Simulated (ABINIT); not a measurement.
The system is MoW.

```
W Mo
1.0
     1.57928   -2.23430    0.00000
     1.57928    2.23430    0.00000
     0.00000    0.00000    4.48659
W Mo
1 1
Direct
  0.50000 0.50000 0.50000
  0.00000 0.00000 0.00000
```

The cell comes from a database or a generator and needn't be the stable form of this composition.

- Program: ABINIT 10.8.3 (patched build)
- Task: single point
- Functional: PBE
- Potentials or basis: JTH PAW PBE v2.0
- Cutoff: 435 eV
- k mesh: 10 × 10 × 6
- Occupations: fermi-dirac, width 0.05 eV
- Spin: no spin polarisation

On this cell: pressure 2.4 GPa; largest force under 0.003 eV/Å; band gap on the k mesh none (metal or under the smearing width).

The same run follows on a disturbed copy (atoms moved at random, drawn with an rms of 0.05 Å):

```
W Mo
1.0
     1.57928   -2.23430    0.00000
     1.57928    2.23430    0.00000
     0.00000    0.00000    4.48659
W Mo
1 1
Direct
  0.50761 0.51712 0.50637
  0.00711 0.00345 0.01141
```

Question: What does the disturbed cell give?

Answer: The energy (extrapolated to zero smearing) moves by +4.0 meV/atom; pressure 2.6 GPa; largest force 0.402 eV/Å; band gap on the k mesh none (metal or under the smearing width).

Forces in eV/Å, atoms in the order of the input:
```
W   -0.105 -0.194  0.336
Mo   0.105  0.194 -0.336
```

Stress tensor (GPa, compression positive):
```
 3.48  0.00 -0.04
 0.00  2.51 -0.09
-0.04 -0.09  1.72
```

Time and hardware: of two timed runs behind this (PBE single point; inputs of 2 atoms), the shorter needed 37 s of wall time and the longer 91 s, on one thread of Arm Neoverse V2. Launch command: `abinit run.abi > log 2>&1`. The hosts were shared, so the times are rough.
